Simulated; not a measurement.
AlAs, 2 atoms in the cell. Symmetry: F-43m, No. 216, cubic system. Conventional cell: a = 5.661 Å, b = 5.661 Å, c = 5.661 Å, α = 90.00°, β = 90.00°, γ = 90.00°. As (site symmetry -43m) is surrounded by 4 Al at 2.45 Å. Around Al (site symmetry -43m) lie 4 As at 2.45 Å. 

```yaml
Program: an electronic-structure code
Task: band structure
Functional: PBEsol
Potentials_or_basis: all-electron PAW datasets made for the crystal
Cutoff: 180 eV (chosen from the basis error)
k_mesh: 8 × 8 × 8
Occupations: fermi-dirac, width 0.05 eV
Spin: no spin polarisation
```

Potentials or basis: all-electron PAW datasets made for the crystal.

Run with:

```bash
$ dft run input.yaml --threads 1 --pin off --max-ram 3072MiB --backend cpu --events-out ev --progress --plain --runs-dir out
```

Hardware: 1 thread of Arm Neoverse V1 (shared host).

Estimate the wall time of this run.

Run time: 9.1 s on 1 thread of Arm Neoverse V1, on a shared host, peak memory 0.39 GiB. Counts: scf iterations 7, plane waves 259, k points 29, bands 8.
